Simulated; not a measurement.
Relaxing Sc₅Ge₃

All numbers below come from DFT PBE, scalar-relativistic, plane waves, PAW. Cutoff 420 eV, Γ-centred k mesh, Gaussian smearing, no spin polarisation in the final step.

This is the end of a relaxation of cell and atoms.

```
CELL_PARAMETERS angstrom
7.96745 0.00000 0.00000
-3.98372 6.90001 0.00000
0.00000 0.00000 5.90474
ATOMIC_POSITIONS crystal
Sc 0.33333 0.66667 0.00000
Sc 0.66667 0.33333 0.50000
Sc 0.66667 0.33333 0.00000
Sc 0.33333 0.66667 0.50000
Sc 0.24067 0.00000 0.25000
Sc 0.24067 0.24067 0.75000
Sc 0.00000 0.75933 0.75000
Sc 0.00000 0.24067 0.25000
Sc 0.75933 0.75933 0.25000
Sc 0.75933 0.00000 0.75000
Ge 0.60621 0.00000 0.25000
Ge 0.60621 0.60621 0.75000
Ge 0.00000 0.39379 0.75000
Ge 0.00000 0.60621 0.25000
Ge 0.39379 0.39379 0.25000
Ge 0.39379 0.00000 0.75000
```

The zero of energy is the elements' standard structures at the same level; no fitted shifts are applied.

Problem. What space group does it have?

Solution. P6_3/mcm (No. 193). Conventional cell: a = 7.967 Å, c = 5.905 Å. Around Sc on Wyckoff site d (4 atoms of the primitive cell) lie 6 Ge at 2.86 Å, 2 Sc at 2.95 Å and 6 Sc at 3.43 Å; around Sc on Wyckoff site g (6 atoms of the primitive cell) lie 2 Ge at 2.74 Å, 1 Ge at 2.91 Å, 2 Ge at 3.19 Å and 10 Sc at 3.32–3.52 Å; around Ge lie 7 Sc at 2.74–2.91 Å, 2 Sc at 3.19 Å and 2 Ge at 3.40 Å.

Problem. What is its formation energy per atom?

Solution. -0.85 eV/atom.

Problem. Is it a metal?

Solution. Yes, bands cross the Fermi level on the 6×6×6 mesh.

The final run used a 6×6×6 mesh on its 16-atom cell and 0.10 eV smearing. For metals, differences of a few meV/atom aren't resolved.

Cost: 2 runs of about 2.4 core-minutes in all, on Intel Xeon 6975P-C (Granite Rapids) (shared hosts).